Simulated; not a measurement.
**ScF3 under changes of volume**

One of the cells (16.150 Å³/atom); the others are scaled copies at fixed shape and fractional positions:

```
CELL_PARAMETERS angstrom
4.01245 0.00000 0.00000
0.00000 4.01245 0.00000
0.00000 0.00000 4.01245
ATOMIC_POSITIONS crystal
Sc 0.00000 0.00000 0.00000
F 0.00000 0.00000 0.50000
F 0.00000 0.50000 0.00000
F 0.50000 0.00000 0.00000
```

- Program: an electronic-structure code
- Functional: PBE
- Potentials or basis: built-in PAW earlier set
- Cutoff: 1050 eV (not typed: the program's choice for these potentials)
- k mesh: 7 × 7 × 7
- Occupations: fermi-dirac, width 0.05 eV
- Spin: no spin polarisation

```tsv
volume (Å³/atom)	energy over the lowest point (meV/atom)	pressure (GPa)	gap on the mesh (eV)
15.181	50.51	11.1	6.70
15.504	30.91	8.4	6.59
15.827	16.56	5.9	6.48
16.150	6.93	3.7	6.37
16.473	?	?	?
16.796	0.00	-0.1	6.16
17.119	1.90	-1.7	6.06
```

**Question.** What does the run at 16.473 Å³/atom give?

**Answer.** Energy over the lowest point 1.55 meV/atom; pressure 1.7 GPa; gap on the mesh 6.27 eV.

Worked out: A Birch-Murnaghan fit of order 3 (a polynomial in V^(-2/3)) to the other rows has its minimum at 16.77 Å³/atom with B0 = V·E''(V) = 89 GPa and B' = 4.4. It gives 1.55 meV/atom at 16.473 Å³/atom, against the run's 1.55, and -dE/dV = 1.7 GPa, against 1.7. A straight line through the other rows of the gap, of slope -5.34 eV per unit of ln V, gives 6.26 eV, against the run's 6.27.

Energies are extrapolated to zero smearing.

Caveats: odd divisions of the mesh miss points on the zone boundary, where band edges often lie, so the gap on the mesh can be too wide.

A mesh can miss the band edges.

Timing: 7 timed runs behind this (PBE single point; inputs of 4 atoms) needed 3.4 to 4.4 s of wall time each (median 3.4 s), on 2 threads of Arm Neoverse V1. Launch command: `dft run input.yaml --threads 2 --pin off --max-ram 5120MiB --backend cpu --events-out ev --progress --plain --runs-dir out`. The hosts were shared with other jobs. The program was a development build.
